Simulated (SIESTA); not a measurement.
## HgS under changes of volume

One of the cells (22.170 Å³/atom); the others are scaled copies at fixed shape and fractional positions:

```xyz
2
Lattice="0.0000 2.8092 2.8092 2.8092 0.0000 2.8092 2.8092 2.8092 0.0000" Properties=species:S:1:pos:R:3 pbc="T T T"
Hg    0.0000    0.0000    0.0000
S     2.8092    2.8092    2.8092
```

Measurements of this composition are mostly on another form, of space group No. 152.

| Property | Result |
| --- | --- |
| Program | SIESTA 5.4.2 |
| Functional | PBEsol |
| Potentials or basis | PseudoDojo 0.4 standard (PBEsol files) |
| Basis | DZP (energy shift 0.003 Ry; two zetas on semicore shells) |
| Grid cutoff | 800 Ry |
| Energy shift | 0.003 Ry |
| k mesh | 8 × 8 × 8 |
| Occupations | fermi-dirac, width 0.05 eV |
| Spin | no spin polarisation |

```csv
volume (Å³/atom),energy over the lowest point (meV/atom),pressure (GPa)
20.431,0.00,-0.4
20.866,3.59,-2.1
21.301,11.46,-3.6
22.170,?,?
22.605,56.63,-7.2
23.040,77.59,-8.2
```

**Question.** What does the run at 22.170 Å³/atom give?

**Answer.** Energy over the lowest point 38.35 meV/atom; pressure -6.1 GPa.

Worked out: A Birch-Murnaghan fit of order 3 (a polynomial in V^(-2/3)) to the other rows has its minimum at 20.32 Å³/atom, just outside them, with B0 = V·E''(V) = 86 GPa and B' = 4.4. It gives 38.38 meV/atom at 22.170 Å³/atom, against the run's 38.35, and -dE/dV = -6.2 GPa, against -6.1.

Energies are extrapolated to zero smearing.

Caveats: short orbitals over semicore shells can move pressures by several GPa; the basis of atomic orbitals isn't converged, which shifts pressures, moduli and gaps.

Cost: 6 timed runs behind this (PBEsol single point; inputs of 2 atoms) took 12 to 15 s of wall time each (median 15 s), on one thread of AMD EPYC 9R45 (Zen 5). Launch command of the longest: `siesta < HgS.fdf > HgS.out 2>&1`. The hosts were shared with other jobs, which can slow a run.
